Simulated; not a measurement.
# AgI (Iodargyrite) under changes of volume

One of the cells (34.302 Å³/atom); the others are scaled copies at fixed shape and fractional positions:

```xyz
4
Lattice="4.5900 0.0000 0.0000 -2.2950 3.9751 0.0000 0.0000 0.0000 7.5200" Properties=species:S:1:pos:R:3 pbc="T T T"
I     0.0000    2.6500    3.7600
I     2.2950    1.3250    0.0000
Ag    0.0000    2.6500    0.9776
Ag    2.2950    1.3250    4.7376
```

- Program: an electronic-structure code
- Functional: PBEsol
- Potentials or basis: all-electron LAPW, scalar-relativistic
- Cutoff: 236 eV (chosen from the basis error)
- Basis error allowed: 0.002 eV/atom
- k mesh: 7 × 7 × 4
- Occupations: fermi-dirac, width 0.05 eV
- Spin: no spin polarisation

```csv
volume (Å³/atom),energy over the lowest point (meV/atom),pressure (GPa),largest force (eV/Å)
32.243,6.01,1.5,0.101
32.929,1.32,0.7,0.094
33.616,0.00,0.0,0.086
34.302,1.63,-0.7,0.079
34.988,5.86,-1.3,0.073
35.674,12.36,-1.8,0.067
36.360,?,?,?
```

Q: What does the run at 36.360 Å³/atom give?

A: Energy over the lowest point 20.85 meV/atom; pressure -2.2 GPa; largest force 0.061 eV/Å.

Worked out: A Birch-Murnaghan fit of order 3 (a polynomial in V^(-2/3)) to the other rows has its minimum at 33.56 Å³/atom with B0 = V·E''(V) = 34 GPa and B' = 5.4 at fixed shape and positions, which overstates the stiffness. It gives 20.85 meV/atom at 36.360 Å³/atom, against the run's 20.85, and -dE/dV = -2.2 GPa, against -2.2.

Energies are extrapolated to zero smearing.

Run times: 7 timed runs behind this (PBEsol single point; inputs of 4 atoms) needed 30 to 35 s of wall time each (median 34 s), on 2 threads of Arm Neoverse V2. Launch command: `dft run input.yaml --threads 2 --pin off --max-ram 6144MiB --backend cpu --events-out ev --progress --plain --runs-dir out`. The hosts were shared, so the times are rough. The program was a development build.
